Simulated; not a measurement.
Runs of the program on LaP. It takes space group Fm-3m (No. 225, cubic). The conventional cell has a = 6.025 Å, b = 6.025 Å, c = 6.025 Å, α = 90.00°, β = 90.00°, γ = 90.00°. La (site symmetry m-3m) is surrounded by 6 P at 3.01 Å. P (site symmetry m-3m) has 6 La at 3.01 Å as nearest neighbours.

| task | level | spin | cell | k mesh | cutoff (eV) | points for each segment of the path | gap on the mesh (eV) | pressure (GPa) | relaxed volume (Å³/atom) |
| --- | --- | --- | --- | --- | --- | --- | --- | --- | --- |
| band structure | PBEsol | SOC, no magnetisation | as given | 6 × 6 × 6 | 420 | 14 | none | -1.7 | - |
| relaxation of cell and atoms | PBEsol+D3(BJ) | off | relaxed | 8 × 8 × 8 | 420 | - | none | 0.0 | 25.78 |
| band structure | BLYP | off | as given | 8 × 8 × 8 | 420 | 14 | none | (c) | - |
| relaxation of cell and atoms | RPBE+D3(BJ) | off | relaxed | 8 × 8 × 8 | 420 | - | - | 0.0 | (b) |
| band structure | r2SCAN | SOC, no magnetisation | as given | 6 × 6 × 6 | 500 | 14 | none | 1.9 | - |
| relaxation of cell and atoms | BLYP | off | relaxed | 8 × 8 × 8 | 420 | - | - | 0.0 | (a) |
| relaxation of cell and atoms | revPBE+D4 | off | relaxed | 8 × 8 × 8 | 420 | - | - | 0.0 | 26.98 |
| relaxation of cell and atoms | revPBE+D3(BJ) | off | relaxed | 8 × 8 × 8 | 420 | - | - | 0.0 | 26.51 |

Alike in all rows: potentials or basis built-in PAW; smearing fermi-dirac 0.05 eV.

Problem. Estimate the missing entries.

Solution. (a) 29.16; (b) 21.75; (c) 4.9.

Caveats: the PAW data sets come from PBE, with cores solved anew for the run's functional, which leaves a small shift of forces and pressure; the plane-wave basis is chosen anew once the cell has moved, so the energies of steps on either side of that aren't comparable (some runs); pairwise dispersion overbinds metals, which lowers pressure and volume (some runs); spin-orbit coupling is left out, which moves the levels of the heavy elements (some runs); the volume moved by over 15 % (some runs); the volume moved by -20 % from the deposited cell, more than functionals usually miss (some runs); the magnetic or orbital state may not be the lowest (some runs).

A k mesh can miss the band edges, and rows without SOC leave out spin-orbit coupling on La.

A gap of «none» marks a metal or a gap under the smearing width.

Runs at the PBE level aren't shown here.

Run times: 8 timed runs behind this (inputs of 2 atoms) took 1.6 to 42 s of wall time each (median 2.3 s), on 2 threads of Intel Xeon 6975P-C (Granite Rapids) or Intel Xeon Platinum 8259CL (Skylake/Cascade Lake). For example: revPBE+D4 cell relaxation, 1.6 s; revPBE+D3(BJ) cell relaxation, 1.9 s; RPBE+D3(BJ) cell relaxation, 2.3 s; BLYP band structure, 2.3 s; PBEsol band structure with spin-orbit coupling, 20 s; r2SCAN band structure with spin-orbit coupling, 42 s. Launch command: `dft run input.yaml --threads 2 --pin off --max-ram 5632MiB --backend cpu --events-out ev --progress --plain --runs-dir out`. This isn't a like-for-like benchmark. The hosts were shared, and the program was a development build.
